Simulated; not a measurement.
A first try at a convergence test of the k-point mesh of TiAu, space group Pmma, using the DFT code, driven from Python.

`kconv_tiau.py`:
```python
"""k-point test for TiAu."""

import csv

import dft as az
from ase import Atoms


def main() -> None:
    atoms = Atoms(
        ["Ti", "Ti", "Au", "Au"],
        scaled_positions=[
            (0.25, 0.0, 0.82019),
            (0.75, 0.0, 0.17981),
            (0.25, 0.5, 0.32411),
            (0.75, 0.5, 0.67589),
        ],
        cell=[
            (4.61507, 0.0, 0.0),
            (0.0, 2.95519, 0.0),
            (0.0, 0.0, 4.94751),
        ],
        pbc=True,
    )
    cell = az.Crystal.from_ase(atoms)

    job = (
        cell.calculation()
        .functional("pbesol")
        .pseudopotentials("paw")
        .basis(31 * az.Ry)
        .occupations("Marzari-Vanderbilt", width=100 * az.meV)
        .scf(max_iterations=4)
    )

    rows = []
    for value in [1.0, 0.6, 0.4, 0.3]:
        rep = job.kpoints(spacing=value).run(threads=1, pin="off").report
        rows.append((value, rep["free_energy_ev"] / len(rep["lattice"]["sites"]), rep["n_iterations"], rep["n_kpoints"]))

    with open("kconv.csv", "w", newline="") as handle:
        writer = csv.writer(handle)
        writer.writerow(["spacing (1/A)", "F/atom (eV)", "iterations", "k-points"])
        writer.writerows([round(v, 5) if isinstance(v, float) else v for v in row] for row in rows)

    # the last row is the reference
    for row in rows[:-1]:
        shift = 1000 * (row[1] - rows[-1][1])
        print(f"{row[0]}: {shift:+.2f} meV/atom" + ("  (within 5 meV)" if abs(shift) < 5 else ""))


if __name__ == "__main__":
    main()
```

Running `python kconv_tiau.py` prints:
```text
Traceback (most recent call last):
  File "kconv_tiau.py", line 53, in <module>
    main()
    ~~~~^^
  File "kconv_tiau.py", line 38, in main
    rep = job.kpoints(spacing=value).run(threads=1, pin="off").report
          ~~~~~~~~~~~~~~~~~~~~~~~~~~~~~~^^^^^^^^^^^^^^^^^^^^^^
  ...
dft.NonConvergedError: did not converge after 4 iterations: dr2 = 2.30e-4 (threshold 1.00e-7), under the density mixer `msr1`, which `scf.mixing.algorithm: auto` chose by the deck's other keys (type `scf.mixing.algorithm: msr1` to keep it); raise `scf.max_iter`, which need not help a stalled SCF, or adjust the mixing (`scf.mixing`) or, under a smearing, its width (`scf.occupations.width`, in either direction: another width is another result); this SCF holds its density and magnetisation to the symmetry operations that it keeps, and cannot end on a state that breaks one of them: if the state sought breaks one, re-run with `crystal.symmetry.detect: false`, without `crystal.symmetry.time_reversal: true`, on a non-collinear deck whose state breaks time reversal, with `crystal.symmetry.time_reversal: false` beside it (there exact exchange or a DFT+U term alone can polarise the run; a magnetic state wants starting moments), where the deck allows it (that run may end on another state, and need not converge either) — the other mixer that `auto` picks from is left to try (`scf.mixing.algorithm: broyden`); it can need more iterations, either can converge an SCF that the other leaves [...]
```
(Library frames cut from the traceback.)

What is wrong, and how is it mended?

The fault: the SCF is allowed too few iterations. The correction:

```diff
--- before
+++ after
@@ -32,3 +32,2 @@
         .occupations("Marzari-Vanderbilt", width=100 * az.meV)
-        .scf(max_iterations=4)
     )
```

The mended script runs so:

Output of `python kconv_tiau.py`:
```text
1.0: -21.09 meV/atom
0.6: -25.24 meV/atom
0.4: -2.30 meV/atom  (within 5 meV)
```

It writes `kconv.csv`:
```csv
spacing (1/A),F/atom (eV),iterations,k-points
1.0,-7740.92547,8,8
0.6,-7740.92962,7,12
0.4,-7740.90667,7,36
0.3,-7740.90437,7,45
```

Spin-orbit coupling, which matters for elements this heavy, is left out. This cell is a computed structure, which may not be the phase found in nature. Shifts are counted from the finest mesh, which is itself no proven limit. Run time: 12 s on 1 thread of Intel(R) Xeon(R) Platinum 8488C (Sapphire Rapids), on a shared host, peak memory 0.47 GiB.
